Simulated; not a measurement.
**What is wrong with this input? (Fe$_{3}$Co)**

Intended: Fe$_{3}$Co, PBEsol, plane waves and PAW. The input:

```yaml
crystal:
  lattice:
    - [4.023579445, 0.0, 0.0]
    - [0.0, 4.023579445, 0.0]
    - [0.0, 0.0, 2.82770517]
  atoms:
    - { symbol: Fe, position: [0.5, 0.5, 0.0], spin: 2.6 }
    - { symbol: Fe, position: [0.5, 0.0, 0.5], spin: 2.87 }
    - { symbol: Fe, position: [0.0, 0.5, 0.5], spin: 2.87 }
    - { symbol: Co, position: [0.0, 0.0, 0.0], spin: 1.99 }
basis:
  ecutwfc: 420
kpoints:
  mp_grid: { grid: [1, 1, 1] }
hamiltonian:
  xc: pbesol
scf:
  occupations: { method: gaussian, width: 0.1 }
output:
  forces: true
  stress: true
  eigenvalues: true
  populations: true
magnetization:
  spin_polarized: true
```

Command:

```bash
dft run input.yaml --threads 1 --pin off --max-ram 2560MiB --backend cpu --events-out ev --progress --plain --runs-dir out
```

From the log (HF is the Harris–Foulkes energy, dr2 the density residual in eV):

```text
k-points: 1
PAW frozen core: Fe, regenerated for the run's functional, and the local potential with it (the file was generated under x = pbe(κ = 0.804, μ = 0.2195), c = pbe(β = 0.0667))
PAW frozen core: Co, regenerated for the run's functional, and the local potential with it (the file was generated under x = pbe(κ = 0.804, μ = 0.2195), c = pbe(β = 0.0667))
Initial density: superposition of atomic densities
Starting moments: Σ|m| = 10.33 μB on 4 of 4 sites
SCF iter   1: HF=-18440.537379 eV  Δρ=1.16e-1 (↑1.14e-1 ↓1.16e-1) dr2=6.84e0  dr2_m=3.05e0  M=9.000 μB ∫|m|=9.134 μB
spin=Collinear: Resta preconditioning applied to the charge; magnetization (m = ρ↑ − ρ↓) channel mixes plain (no charge-response kernel on spin).
SCF iter   2: HF=-18438.244225 eV  Δρ=7.86e-2 (↑7.86e-2 ↓7.82e-2) dr2=1.60e0  dr2_m=2.05e0  M=9.000 μB ∫|m|=9.200 μB
SCF iter   3: HF=-18438.194226 eV  Δρ=5.29e-2 (↑5.29e-2 ↓2.47e-2) dr2=3.69e-1  dr2_m=5.67e-1  M=10.604 μB ∫|m|=10.616 μB
SCF iter   4: HF=-18438.634649 eV  Δρ=5.48e-2 (↑5.48e-2 ↓2.97e-2) dr2=5.18e-1  dr2_m=6.10e-1  M=11.224 μB ∫|m|=11.231 μB
   ...
SCF iter  29: HF=-18439.446811 eV  Δρ=8.35e-6 (↑3.29e-6 ↓8.35e-6) dr2=3.53e-8  dr2_m=8.54e-9  M=12.730 μB ∫|m|=12.733 μB
SCF iter  30: HF=-18439.446811 eV  Δρ=5.61e-6 (↑2.00e-6 ↓5.61e-6) dr2=1.60e-8  dr2_m=1.87e-9  M=12.730 μB ∫|m|=12.733 μB
SCF iter  31: F=-18439.446811 eV  HF=-18439.446811 eV  Δρ=8.66e-6 (↑4.58e-6 ↓8.66e-6) dr2=4.11e-8  dr2_m=8.45e-9  M=12.730 μB ∫|m|=12.733 μB
SCF 1 converged in 31 iterations: F = -18439.446811 eV  dr2 = 4.11e-8
at 1 of the mixer's solves, the last at iteration 4, it left a direction of its history that read negative out of its fit and stepped the other way along it
SCF converged after 31 iterations
Magnetization: 12.7300 μB (38.8650 up, 26.1350 down)
Absolute magnetization: 12.7331 μB (∫|ρ↑−ρ↓|, with the PAW one-centre terms)
Per-site moments (μB) at R_I (Å): [(2.9398, 1.0143), (3.1182, 1.0143), (3.1182, 1.0143), (2.3176, 1.0143)]
Free energy (F): -18439.446811 eV
E sigma→0 (E₀):  -18439.428350 eV
Entropy (-TS):   -0.036922 eV (-9.230 meV/atom)
Fermi energy:    19.036764 eV
--- Forces (eV/Å), atoms counted from 1 ---
  atom   1  Fe     0.00000000    -0.00000000     0.00000000
  atom   2  Fe    -0.00000000     0.00000000     0.00000000
  atom   3  Fe    -0.00000000     0.00000000     0.00000000
  atom   4  Co    -0.00000000     0.00000000     0.00000000
--- Stress (GPa, compression-positive) ---
       12.847610       0.000000       0.000000
        0.000000      12.847610       0.000000
        0.000000       0.000000      -5.131575
  P = ⅓ Tr σ = 6.8545 GPa (68.545 kbar)
```

Question: The run finished without an error. What is wrong all the same?

Answer: The fault is one k-point for a metal. One point can't sample a Fermi surface. The cure is a converged mesh.

Mended input, as a difference (which also takes the starting moments of the reference run):

```diff
 crystal:
   atoms:
-    - { symbol: Fe, position: [0.5, 0.5, 0.0], spin: 2.6 }
-    - { symbol: Fe, position: [0.5, 0.0, 0.5], spin: 2.87 }
-    - { symbol: Fe, position: [0.0, 0.5, 0.5], spin: 2.87 }
+    - { symbol: Fe, position: [0.5, 0.5, 0.0], spin: 2.49 }
+    - { symbol: Fe, position: [0.5, 0.0, 0.5], spin: 2.83 }
+    - { symbol: Fe, position: [0.0, 0.5, 0.5], spin: 2.83 }
 kpoints:
-  mp_grid: { grid: [1, 1, 1] }
+  mp_grid: { grid: [10, 10, 14] }
```

The mended run converges, with a pressure of -7.83 GPa, site moments (μB) Fe +2.37, Fe +2.61 (×2), Co +1.81. The faulty run's energy lay 36.3 meV per atom higher. The faulty run also carried warnings: stability check not made.

Time of the mended run: 88 s on 1 thread of Arm Neoverse V1, on a shared host, peak memory 0.81 GiB.